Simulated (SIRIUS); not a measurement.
# CaC2 (I4/mmm) in SIRIUS: convergence with density tol

Aim: find how far density tol must go before the results for CaC2 settle, at LDA. This setting moves, with any that are tied to it; all else stays.

All numbers are computed with SIRIUS 7.12.0; they aren't measurements. Logs are shortened: lines on timing, memory, paths and dates and some standing lists are left out, and cuts for length are marked. The log counts tension as positive stress, the text compression.

## Step 1: The crystal as given

Symmetry: I4/mmm, No. 139, tetragonal system. The conventional cell has a = 3.869 Å, b = 3.869 Å, c = 6.404 Å, α = 90.00°, β = 90.00°, γ = 90.00°. Around Ca (site symmetry 4/mmm) lie 10 C at 2.58 to 2.81 Å. C (site symmetry 4mm) is surrounded by 1 C at 1.25 Å.

The cell comes from a database or a generator and needn't be the stable form of this composition.

## Step 2: With density tol 0.01

sirius.json reads:

```json
{
  "control": {
    "processing_unit": "cpu",
    "verbosity": 2,
    "num_bands_to_print": 16,
    "print_forces": true,
    "print_stress": true
  },
  "parameters": {
    "electronic_structure_method": "pseudopotential",
    "xc_functionals": ["XC_LDA_X", "XC_LDA_C_PW"],
    "gk_cutoff": 6.4,
    "pw_cutoff": 20.0,
    "ngridk": [8, 8, 8],
    "shiftk": [0, 0, 0],
    "smearing": "gaussian",
    "smearing_width": 0.0018374661,
    "num_bands": 16,
    "num_mag_dims": 0,
    "num_dft_iter": 100,
    "energy_tol": 0.01,
    "density_tol": 0.01
  },
  "iterative_solver": {
    "type": "davidson",
    "min_tolerance": 1e-10
  },
  "mixer": {
    "type": "anderson",
    "beta": 0.7,
    "max_history": 8
  },
  "settings": {
    "tol_ne": 1e-10
  },
  "unit_cell": {
    "lattice_vectors": [
      [-3.655294596113, 3.655294596113, 6.05111326891],
      [3.655294596113, -3.655294596113, 6.05111326891],
      [3.655294596113, 3.655294596113, -6.05111326891]
    ],
    "atom_coordinate_units": "lattice",
    "atom_types": ["Ca", "C"],
    "atom_files": {
      "C": "C.json",
      "Ca": "Ca.json"
    },
    "atoms": {
      "Ca": [
        [0.0, 0.0, 0.0]
      ],
      "C": [
        [0.40210728, 0.40210728, 0.0],
        [0.59789272, 0.59789272, 0.0]
      ]
    }
  }
}
```

Potentials or basis: JTH 2.0 LDA (PAW).

The run is started by

```sh
$ upf_to_json C.LDA_PW-JTH.UPF
$ upf_to_json Ca.LDA_PW-JTH.UPF
$ OMP_NUM_THREADS=1 sirius.scf --input=sirius.json --output=out.json --task=0
```

What it wrote:

```text
[info] SIRIUS version : 7.12.0
[info] number of MPI ranks           : 1
[info] MPI grid                      : 1 1
[info] maximum number of OMP threads : 1
[fft] FFT context for density and potential
[fft] =====================================
[fft]   comm size                             : 1
[fft]   plane wave cutoff                     : 20
[fft]   grid size                             : 54 54 54   total : 157464
[fft]   grid limits                           : -26 27   -26 27   -26 27
[fft]   number of G-vectors within the cutoff : 21842
[fft]   local number of G-vectors             : 21842
[fft]   number of G-shells                    : 3099
[fft] FFT context for coarse grid
[fft] =====================================
[fft]   comm size                             : 1
[fft]   plane wave cutoff                     : 12.8
[fft]   grid size                             : 36 36 36   total : 46656
[fft]   grid limits                           : -17 18   -17 18   -17 18
[fft]   number of G-vectors within the cutoff : 5703
[fft]   local number of G-vectors             : 5703
[fft]   number of G-shells                    : 868
[unit cell] lattice vectors
[unit cell]   a1 :      -3.6552945961      3.6552945961      6.0511132689
[unit cell]   a2 :       3.6552945961     -3.6552945961      6.0511132689
[unit cell]   a3 :       3.6552945961      3.6552945961     -6.0511132689
[unit cell] reciprocal lattice vectors
[unit cell]   b1 :       0.0000000000      0.8594636003      0.5191759787
[unit cell]   b2 :       0.8594636003      0.0000000000      0.5191759787
[unit cell]   b3 :       0.8594636003      0.8594636003      0.0000000000
[unit cell] unit cell volume :       323.40002008 [a.u.^3]
[unit cell] 1/sqrt(omega)    :         0.05560707
[unit cell] MT volume        :         0.00000000 ( 0.00%)
[unit cell] IT volume        :       323.40002008 (100.00%)
[unit cell] number of atom types : 2
[unit cell] type id : 0 symbol : Ca mt_radius :  14.943370 num_atoms : 1
[unit cell] type id : 1 symbol :  C mt_radius :  14.816487 num_atoms : 2
[unit cell] total number of atoms : 3
[unit cell] number of symmetry classes : 2
[unit cell] number of PAW atoms : 3
[unit cell] PAW atoms : 0 1 2
[unit cell] atom id  type id  class id             position                      vector_field
[unit cell] ------------------------------------------------------------------------------------------
[unit cell]      0        0        0      0.00000   0.00000   0.00000      0.00000   0.00000   0.00000
[unit cell]      1        1        1      0.40211   0.40211   0.00000      0.00000   0.00000   0.00000
[unit cell]      2        1        1      0.59789   0.59789   0.00000      0.00000   0.00000   0.00000
[unit cell] atom id         position (Cartesian, a.u.)
[unit cell] ---------------------------------------------
[... 276 lines left out ...]
[find] SCF correction                 :      -0.01392248
[find] Total energy                   :     -82.90451394 (Ha),    -165.80902787 (Ry)
[find] Free energy (E-TS)             :     -82.90451394 (Ha),    -165.80902787 (Ry)
[find] band gap (eV)                  :       1.17460762
[find] Efermi                         :       0.19139251
[find] iteration : 5, RMS (target) : 7.7988e-03 (1.0000e-02) , energy difference (target) : -3.7287e-05 (1.0000e-02)
[find] bands are converged : true
[find] iterative solver converged : false
[find] converged after 6 SCF iterations!
[find] Charges and magnetic moments
[find] --------------------------------------------------------------------------------
[find] total charge          : 18.000000
[find] Energy
[find] --------------------------------------------------------------------------------
[find] valence_eval_sum               :      -5.63411603
[find] <rho|V^{XC}>                   :     -11.16507419
[find] <rho|E^{XC}>                   :      -9.38850227
[find] <mag|B^{XC}>                   :       0.00000000
[find] <rho|V^{H}>                    :      21.61096916
[find] one-electron contribution      :     -14.24626791 (Ha),     -28.49253583 (Ry)
[find] hartree contribution           :      10.80548458
[find] xc contribution                :      -9.38850227
[find] ewald contribution             :     -34.66055952
[find] PAW contribution               :     -35.40074633
[find] smearing (-TS)                 :      -0.00000000
[find] SCF correction                 :      -0.01392248
[find] Total energy                   :     -82.90451394 (Ha),    -165.80902787 (Ry)
[find] Free energy (E-TS)             :     -82.90451394 (Ha),    -165.80902787 (Ry)
[find] band gap (eV)                  :       1.17460762
[find] Efermi                         :       0.19139251
[ground_state] === stress tensor components [kbar] ===
[ground_state] === stress_kin ===
[ground_state] -10085.304443    0.000000   -0.000000
[ground_state]     0.000000-10085.304443   -0.000000
[ground_state]    -0.000000   -0.000000-10119.824979
[ground_state] === stress_har ===
[ground_state] -3056.623547    0.000000   -0.000000
[ground_state]     0.000000-3056.623547    0.000000
[ground_state]    -0.000000    0.000000-3716.940622
[ground_state] === stress_ewald ===
[ground_state] 11789.765558    0.000000    0.000000
[ground_state]     0.00000011789.765558   -0.000000
[ground_state]     0.000000   -0.000000 7952.586102
[ground_state] === stress_vloc ===
[ground_state]   978.094229    0.000000   -0.000000
[ground_state]     0.000000  978.094229    0.000000
[ground_state]    -0.000000    0.000000 5338.036918
[ground_state] === stress_xc ===
[ground_state]  1616.219552    0.000000    0.000000
[ground_state]     0.000000 1616.219552    0.000000
[ground_state]     0.000000    0.000000 1616.219552
[ground_state] === stress_core ===
[ground_state]   887.446246    0.000000   -0.000000
[ground_state]     0.000000  887.446246    0.000000
[ground_state]    -0.000000    0.000000  913.449170
[ground_state] === stress_nonloc ===
[ground_state] -1432.432422    0.000000    0.000000
[ground_state]     0.000000-1432.432422    0.000000
[ground_state]     0.000000    0.000000-1235.921944
[ground_state] === stress_us ===
[ground_state]  -647.367943    0.000000    0.000000
[ground_state]     0.000000 -647.367943   -0.000000
[ground_state]     0.000000   -0.000000 -686.418694
[ground_state] === stress_us_nl ===
[ground_state] -2079.800364    0.000000    0.000000
[ground_state]     0.000000-2079.800364   -0.000000
[ground_state]     0.000000   -0.000000-1922.340638
[ground_state] === stress_total ===
[ground_state]    49.797231    0.000000   -0.000000
[ground_state]     0.000000   49.797231   -0.000000
[ground_state]    -0.000000   -0.000000   61.185503
[ground_state] ==== total Forces in Ha/bohr =====
[ground_state] atom:    0, force:       0.0000000      0.0000000      0.0000000
[ground_state] atom:    1, force:      -0.0000000      0.0000000     -0.0020262
[ground_state] atom:    2, force:      -0.0000000     -0.0000000      0.0020262
[ground_state] ==== ultrasoft contribution from Qij =====
[ground_state] atom:    0, force:       0.0000000      0.0000000      0.0000000
[ground_state] atom:    1, force:      -0.0000000     -0.0000000      0.0148180
[ground_state] atom:    2, force:      -0.0000000      0.0000000     -0.0148180
[ground_state] ==== non-local contribution from Beta-projector =====
[ground_state] atom:    0, force:       0.0000000      0.0000000      0.0000000
[ground_state] atom:    1, force:      -0.0000000      0.0000000      0.2070535
[ground_state] atom:    2, force:      -0.0000000     -0.0000000     -0.2070535
[ground_state] ==== contribution from local potential =====
[ground_state] atom:    0, force:       0.0000000      0.0000000      0.0000000
[ground_state] atom:    1, force:      -0.0000000      0.0000000      1.9253449
[ground_state] atom:    2, force:       0.0000000     -0.0000000     -1.9253449
[ground_state] ==== contribution from core density =====
[ground_state] atom:    0, force:       0.0000000      0.0000000      0.0000000
[ground_state] atom:    1, force:       0.0000000      0.0000000      0.0090795
[ground_state] atom:    2, force:      -0.0000000     -0.0000000     -0.0090795
[ground_state] ==== Ewald forces from ions =====
[ground_state] atom:    0, force:       0.0000000      0.0000000      0.0000000
[ground_state] atom:    1, force:      -0.0000000      0.0000000     -2.1585146
[ground_state] atom:    2, force:      -0.0000000     -0.0000000      2.1585146
[~DFT_ground_state] local op. applied: 15329
[~DFT_ground_state] evp. work count: 3925.93
[~DFT_ground_state] number of iterative solver steps: 674
```

Wall time 18 s (1 thread of Intel Xeon 6975P-C (Granite Rapids), shared host); peak memory 0.43 GiB.

What came out:

| Quantity | Value |
| --- | --- |
| Free energy | -2255.9468 eV |
| Pressure | -5.4 GPa |
| Largest force | 0.104 eV/Å |
| Band gap on the k mesh | 1.17 eV |

## Step 3: With density tol 0.001

sirius.json: that of step 2 with these lines changed.

```diff
@@ -20,4 +20,4 @@
     "num_dft_iter": 100,
-    "energy_tol": 0.01,
-    "density_tol": 0.01
+    "energy_tol": 0.001,
+    "density_tol": 0.001
   },
```

Potentials or basis: JTH 2.0 LDA (PAW).

The run is started by

```sh
$ upf_to_json C.LDA_PW-JTH.UPF
$ upf_to_json Ca.LDA_PW-JTH.UPF
$ OMP_NUM_THREADS=1 sirius.scf --input=sirius.json --output=out.json --task=0
```

Wall time 20 s (1 thread of Intel Xeon 6975P-C (Granite Rapids), shared host); peak memory 0.43 GiB.

What came out:

```
Free energy            : -2255.9469 eV
Pressure               : -4.4 GPa
Largest force          : 0.156 eV/Å
Band gap on the k mesh : 1.18 eV
```

## Step 4: With density tol 0.0001

sirius.json: that of step 3 with these lines changed.

```diff
@@ -20,4 +20,4 @@
     "num_dft_iter": 100,
-    "energy_tol": 0.001,
-    "density_tol": 0.001
+    "energy_tol": 0.0001,
+    "density_tol": 0.0001
   },
@@ -37,6 +37,7 @@
     "lattice_vectors": [
-      [-3.655294596113, 3.655294596113, 6.05111326891],
-      [3.655294596113, -3.655294596113, 6.05111326891],
-      [3.655294596113, 3.655294596113, -6.05111326891]
+      [-0.459292214514, 0.459292214514, 0.760329746474],
+      [0.459292214514, -0.459292214514, 0.760329746474],
+      [0.459292214514, 0.459292214514, -0.760329746474]
     ],
+    "lattice_vectors_scale": 7.9585381171,
     "atom_coordinate_units": "lattice",
```

The run is started by

```sh
$ upf_to_json C.LDA_PW-JTH.UPF
$ upf_to_json Ca.LDA_PW-JTH.UPF
$ OMP_NUM_THREADS=1 sirius.scf --input=sirius.json --output=out.json --task=0
```

It took 23 s on 1 thread of Intel Xeon 6975P-C (Granite Rapids), shared host; peak memory 0.42 GiB.

Results (log left out):

```yaml
Free_energy: -2255.9470 eV
Pressure: -4.4 GPa
Largest_force: 0.157 eV/Å
Band_gap_on_the_k_mesh: 1.18 eV
```

## Step 5: With density tol 1e-05

sirius.json: that of step 4 with these lines changed.

```diff
@@ -20,4 +20,4 @@
     "num_dft_iter": 100,
-    "energy_tol": 0.0001,
-    "density_tol": 0.0001
+    "energy_tol": 1e-05,
+    "density_tol": 1e-05
   },
@@ -37,7 +37,6 @@
     "lattice_vectors": [
-      [-0.459292214514, 0.459292214514, 0.760329746474],
-      [0.459292214514, -0.459292214514, 0.760329746474],
-      [0.459292214514, 0.459292214514, -0.760329746474]
+      [-3.655294596113, 3.655294596113, 6.05111326891],
+      [3.655294596113, -3.655294596113, 6.05111326891],
+      [3.655294596113, 3.655294596113, -6.05111326891]
     ],
-    "lattice_vectors_scale": 7.9585381171,
     "atom_coordinate_units": "lattice",
```

The run is started by

```sh
$ upf_to_json C.LDA_PW-JTH.UPF
$ upf_to_json Ca.LDA_PW-JTH.UPF
$ OMP_NUM_THREADS=1 sirius.scf --input=sirius.json --output=out.json --task=0
```

It took 27 s on 1 thread of Intel Xeon 6975P-C (Granite Rapids), shared host; peak memory 0.43 GiB.

The run converged. Its results:

```yaml
Free_energy: -2255.9470 eV
Pressure: -4.4 GPa
Largest_force: 0.157 eV/Å
Band_gap_on_the_k_mesh: 1.18 eV
```

## Step 6: With density tol 1e-06

sirius.json: that of step 5 with these lines changed.

```diff
@@ -20,4 +20,4 @@
     "num_dft_iter": 100,
-    "energy_tol": 1e-05,
-    "density_tol": 1e-05
+    "energy_tol": 1e-06,
+    "density_tol": 1e-06
   },
@@ -37,6 +37,7 @@
     "lattice_vectors": [
-      [-3.655294596113, 3.655294596113, 6.05111326891],
-      [3.655294596113, -3.655294596113, 6.05111326891],
-      [3.655294596113, 3.655294596113, -6.05111326891]
+      [-0.459292214514, 0.459292214514, 0.760329746474],
+      [0.459292214514, -0.459292214514, 0.760329746474],
+      [0.459292214514, 0.459292214514, -0.760329746474]
     ],
+    "lattice_vectors_scale": 7.9585381171,
     "atom_coordinate_units": "lattice",
```

Potentials or basis: JTH 2.0 LDA (PAW).

The run is started by

```sh
$ upf_to_json C.LDA_PW-JTH.UPF
$ upf_to_json Ca.LDA_PW-JTH.UPF
$ OMP_NUM_THREADS=1 sirius.scf --input=sirius.json --output=out.json --task=0
```

Run time: 31 s. Hardware: 1 thread of Intel Xeon 6975P-C (Granite Rapids), shared host; peak memory 0.43 GiB.

The run converged. Its results:

| Quantity | Value |
| --- | --- |
| Free energy | -2255.9470 eV |
| Pressure | -4.4 GPa |
| Largest force | 0.157 eV/Å |
| Band gap on the k mesh | 1.18 eV |

## Step 7: With density tol 1e-07

sirius.json: that of step 6 with these lines changed.

```diff
@@ -20,4 +20,4 @@
     "num_dft_iter": 100,
-    "energy_tol": 1e-06,
-    "density_tol": 1e-06
+    "energy_tol": 1e-07,
+    "density_tol": 1e-07
   },
@@ -37,7 +37,6 @@
     "lattice_vectors": [
-      [-0.459292214514, 0.459292214514, 0.760329746474],
-      [0.459292214514, -0.459292214514, 0.760329746474],
-      [0.459292214514, 0.459292214514, -0.760329746474]
+      [-3.655294596113, 3.655294596113, 6.05111326891],
+      [3.655294596113, -3.655294596113, 6.05111326891],
+      [3.655294596113, 3.655294596113, -6.05111326891]
     ],
-    "lattice_vectors_scale": 7.9585381171,
     "atom_coordinate_units": "lattice",
```

The run is started by

```sh
$ upf_to_json C.LDA_PW-JTH.UPF
$ upf_to_json Ca.LDA_PW-JTH.UPF
$ OMP_NUM_THREADS=1 sirius.scf --input=sirius.json --output=out.json --task=0
```

Wall time 35 s (1 thread of Intel Xeon 6975P-C (Granite Rapids), shared host); peak memory 0.43 GiB.

It converged, with:

```
Free energy            : -2255.9470 eV
Pressure               : -4.4 GPa
Largest force          : 0.157 eV/Å
Band gap on the k mesh : 1.18 eV
```

## Step 8: Summary

| density tol | energy less the tightest run, at zero smearing (meV/atom) | pressure (GPa) | largest force (eV/Å) | gap on the mesh (eV) | SCF cycles | CPU time (s) | peak memory (GiB) |
| --- | --- | --- | --- | --- | --- | --- | --- |
| 0.01 | 0.07 | -5.36 | 0.104 | 1.175 | 6 | 18 | 0.43 |
| 0.001 | 0.00 | -4.42 | 0.156 | 1.181 | 9 | 20 | 0.43 |
| 0.0001 | 0.00 | -4.43 | 0.157 | 1.178 | 11 | 23 | 0.42 |
| 1e-05 | 0.00 | -4.43 | 0.157 | 1.179 | 14 | 27 | 0.43 |
| 1e-06 | 0.00 | -4.43 | 0.157 | 1.179 | 18 | 31 | 0.43 |
| 1e-07 | 0.00 | -4.43 | 0.157 | 1.179 | 21 | 35 | 0.43 |

Against the tightest run, the energy stays within 1 meV/atom from 0.01 on; the pressure stays within 0.1 GPa from 0.001 on; the largest force stays within 0.005 eV/Å from 0.001 on; the gap on the mesh stays within 0.01 eV from 0.01 on. The tightest run that finished is the yardstick and may itself not be fully converged.
